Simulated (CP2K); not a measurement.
Runs of CP2K 2026.2 on BePd. Symmetry: Pm-3m, No. 221, cubic system. The conventional cell has a = 2.813 Å, b = 2.813 Å, c = 2.813 Å, α = 90.00°, β = 90.00°, γ = 90.00°. Around Pd (site symmetry m-3m) lie 8 Be at 2.44 Å. Be (site symmetry m-3m) is surrounded by 8 Pd at 2.44 Å. 

```csv
task,level,potentials or basis,k mesh,smearing,EPS_DEFAULT,k points reduced by the point group,D3 from the s-dftd3 library (D3_REFERENCE_CODE),broadening of the DOS (eV),step of the DOS (eV),gap on the mesh (eV),pressure (GPa)
density of states,r2SCAN+D3(BJ),"GTH_POTENTIALS Pd GTH-PBE-q18, Be GTH-PBE-q4; DZVP-MOLOPT-SR-GTH basis",9 × 9 × 9,gaussian 0.05 eV,1.0E-10,yes,yes,0.15,0.05,none,(a)
single point,BLYP,"GTH_POTENTIALS Pd GTH-BLYP-q18, Be GTH-BLYP-q4; DZVP-MOLOPT-SR-GTH basis",7 × 7 × 7,fermi-dirac 0.0259 eV,1.0E-9,-,-,-,-,none,11.5
single point,PBEsol,"POTENTIAL_UZH Pd GTH-PBE-q18, Be GTH-PBE-q4; ccGRB-D basis",7 × 7 × 7,fermi-dirac 0.1 eV,1.0E-9,yes,-,-,-,none,-1.6
single point,BLYP,"GTH_POTENTIALS Pd GTH-BLYP-q18, Be GTH-BLYP-q4; DZVP-MOLOPT-SR-GTH basis",7 × 7 × 7,fermi-dirac 0.0259 eV,1.0E-9,yes,-,-,-,none,11.5
```

Alike in all rows: no spin polarisation; cell as given.

Problem. Estimate the missing entries.

Solution. (a) -3.0.

Caveats: the basis of atomic orbitals isn't converged, which shifts pressures, moduli and gaps; the potentials were made for another functional, which shifts forces and pressure (some runs); pairwise dispersion overbinds metals, which lowers pressure and volume (some runs).

A k mesh can miss the band edges, and the runs leave out spin-orbit coupling on Pd.

A gap of «none» marks a metal or a gap under the smearing width.

Time and hardware: 4 timed runs behind this (inputs of 2 atoms) needed 12 to 51 s of wall time each, on one thread of AMD EPYC 9R45 (Zen 5). Among them: BLYP single point (2 runs), 12 to 13 s each; PBEsol single point, 18 s. Launch command of the longest: `OMP_NUM_THREADS=1 cp2k.psmp -i bepd_dos.inp -o bepd_dos.out`. This isn't a like-for-like benchmark. The hosts were shared, so the times are rough.
